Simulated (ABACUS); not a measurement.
Runs of ABACUS 3.10.1 on YN. It takes space group F-43m (No. 216, cubic). Conventional cell: a = 5.296 Å, b = 5.296 Å, c = 5.296 Å, α = 90.00°, β = 90.00°, γ = 90.00°. Y (site symmetry -43m) is surrounded by 4 N at 2.29 Å. N (site symmetry -43m) has 4 Y at 2.29 Å as nearest neighbours. The cell comes from a database or a generator and needn't be the stable form of this composition.

```tsv
level	V0 of scaled cells (Å³/atom)	B0 (GPa)
LDA	(a)	124
PBEsol	(b)	119
SCAN	18.25	119
r2SCAN	18.27	118
```

Alike in all rows: task equation of state; potentials or basis SG15 ONCV 1.2 PBE, plane waves; no spin polarisation; cell as given; k mesh 6 × 6 × 6; cutoff (eV) 1143; smearing fermi-dirac 0.05 eV.

Question: Fill in the values left out.

Answer: (a) 17.66; (b) 17.93.

Caveats: the potentials were made for another functional, which shifts forces and pressure.

Runs at the PBE level aren't shown here.

Time and hardware: 4 timed runs behind this (inputs of 2 atoms) took 13 to 50 s of wall time each, on 4 MPI ranks of Intel Xeon Platinum 8488C (Sapphire Rapids). The hosts were shared with other jobs, which can slow a run.
